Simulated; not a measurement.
## How much do the gradients of K₃B₆BrO₁₀ depend on the method?

Cell: a computed structure from the Materials Project (it need not be an observed phase).

```cif
data_K3B6BrO10
_symmetry_space_group_name_H-M 'R3m:H'
_symmetry_Int_Tables_number 160
_cell_length_a 10.2159
_cell_length_b 10.2159
_cell_length_c 9.0591
_cell_angle_alpha 90.000
_cell_angle_beta 90.000
_cell_angle_gamma 120.000
loop_
_atom_site_label
_atom_site_type_symbol
_atom_site_symmetry_multiplicity
_atom_site_Wyckoff_symbol
_atom_site_fract_x
_atom_site_fract_y
_atom_site_fract_z
K K 9 b 0.1527 0.8473 0.7773
B4 B 9 b 0.9125 0.0875 0.4463
B7 B 9 b 0.7019 0.8510 0.3293
Br Br 3 a 0.0000 0.0000 0.9946
O11 O 9 b 0.8870 0.7740 0.5998
O12 O 3 a 0.0000 0.0000 0.4432
O15 O 18 c 0.9991 0.2320 0.3671
```

One atom of each set is listed; the run and its k-mesh use a cell of 20 atoms with edges of 6.63, 6.63, 6.63 Å.

First run. Method: Kohn–Sham DFT, PBE, plane waves and PAW, scalar-relativistic, 420 eV cutoff, Γ-centred 4×4×4 k-points, Fermi–Dirac smearing 0.02 eV.

```
site  V_zz (10²¹ V/m²)     η
   K              1.26  0.34
  B4              0.65  0.26
  B7              2.41  0.06
  Br             -2.77  0.00
 O11             10.86  0.81
 O12            -13.87  0.00
 O15              8.55  0.03
```

Second run. The same atoms and settings, except that the functional is r2SCAN and the cutoff is 500 eV.

**Question.** What does the second run give?

**Answer.** 

```json
{"site": "K", "V_zz": "1.25", "η": "0.34", "change of V_zz": "-0.01"}
{"site": "B4", "V_zz": "0.66", "η": "0.23", "change of V_zz": "+0.01"}
{"site": "B7", "V_zz": "2.56", "η": "0.06", "change of V_zz": "+0.15"}
{"site": "Br", "V_zz": "-2.25", "η": "0.00", "change of V_zz": "+0.52"}
{"site": "O11", "V_zz": "10.90", "η": "0.83", "change of V_zz": "+0.04"}
{"site": "O12", "V_zz": "-13.85", "η": "0.00", "change of V_zz": "+0.02"}
{"site": "O15", "V_zz": "8.57", "η": "0.03", "change of V_zz": "+0.02"}
```

The largest change of V_zz is on Br, from -2.77 to -2.25. In per cent, |V_zz| changes by 0 on K, +2 to +6 on B, -19 on Br, 0 on O (all sites that start above 0.5).

For the second run: The largest force is 0.3 eV/Å, so the atoms aren't at the calculated equilibrium and relaxing them would move these values.

Of two timed runs behind this (inputs of 20 atoms), the shorter needed 45 s of wall time and the longer 80 s, on one thread of Arm Neoverse V1. Launch command: `dft run input.yaml --threads 1 --pin off --max-ram 2560MiB --backend cpu --events-out ev --progress --plain --runs-dir out`. The hosts were shared, and the program was a development build.
